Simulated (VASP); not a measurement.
Input of a VASP 6.6.1 run:

INCAR

```
ALGO = Normal ; EDIFF = 1E-6
ENCUT = 520 ; ISIF = 2
ISMEAR = -1 ; LASPH = True
LCHARG = False ; LMAXMIX = 4
LMIXTAU = True ; LREAL = False
LWAVE = False ; METAGGA = RTPSS
NBANDS = 25 ; NELM = 100
PREC = Accurate ; SIGMA = 0.05
```

Contents of KPOINTS:

```
k-points
0
Gamma
  10 10 5
```

Contents of POSCAR:

```
CuO
1.0
    2.3418500000     -1.7113000000      0.0000000000
    2.3418500000      1.7113000000      0.0000000000
   -0.8500274268      0.0000000000      5.0578693947
Cu O
2 2
Direct
    0.5000000000      0.0000000000      0.5000000000
    0.0000000000      0.5000000000      0.0000000000
    0.4184000000      0.5816000000      0.7500000000
    0.5816000000      0.4184000000      0.2500000000
```

Contents of KPOINTS_OPT:

```
path GYFLI,I1ZF1,YX1,XGN,MG
10
line-mode
reciprocal
 0.0000000000  0.0000000000  0.0000000000  G
-0.5000000000 -0.5000000000  0.0000000000  Y

-0.5000000000 -0.5000000000  0.0000000000  Y
-0.5247847702 -0.5247847702  0.3275098836  F

-0.5247847702 -0.5247847702  0.3275098836  F
-0.5000000000 -0.5000000000  0.5000000000  L

-0.5000000000 -0.5000000000  0.5000000000  L
-0.6335075857 -0.3664924143  0.5000000000  I

-0.3664924143  0.3664924143  0.5000000000  I1
 0.0000000000  0.0000000000  0.5000000000  Z

 0.0000000000  0.0000000000  0.5000000000  Z
-0.4752152298 -0.4752152298  0.6724901164  F1

-0.5000000000 -0.5000000000  0.0000000000  Y
-0.6127316330 -0.3872683670  0.0000000000  X1

-0.3872683670  0.3872683670  0.0000000000  X
 0.0000000000  0.0000000000  0.0000000000  G

 0.0000000000  0.0000000000  0.0000000000  G
-0.5000000000  0.0000000000  0.0000000000  N

-0.5000000000  0.0000000000  0.5000000000  M
 0.0000000000  0.0000000000  0.0000000000  G
```

Potentials or basis: VASP PAW PBE potentials, release 64 (Cu, O).

Run with:

```sh
$ cat potpaw_PBE.64/Cu/POTCAR potpaw_PBE.64/O/POTCAR > POTCAR
$ mpirun -np 1 vasp_std > vasp.out
```

Task: What does it give for the band gap along the path?

Result: None (metal or under the smearing width).

Task: What does it give for the pressure?

Result: 1.9 GPa.

Stress tensor (GPa, compression positive):
```
 2.18  0.00 -1.75
 0.00  1.56  0.00
-1.75  0.00  2.02
```

Caveat: the PAW data sets were made with another functional, which shifts forces and pressure a little; the run has no spin polarisation; semilocal functionals often make such compounds metallic where correlation or magnetic order opens a gap, which also shifts bond lengths.

Cost: the revTPSS band structure behind this (4 atoms in its input) took 4.9 min of wall time on one MPI rank of Intel Xeon 6975P-C (Granite Rapids). The host was shared with other jobs.
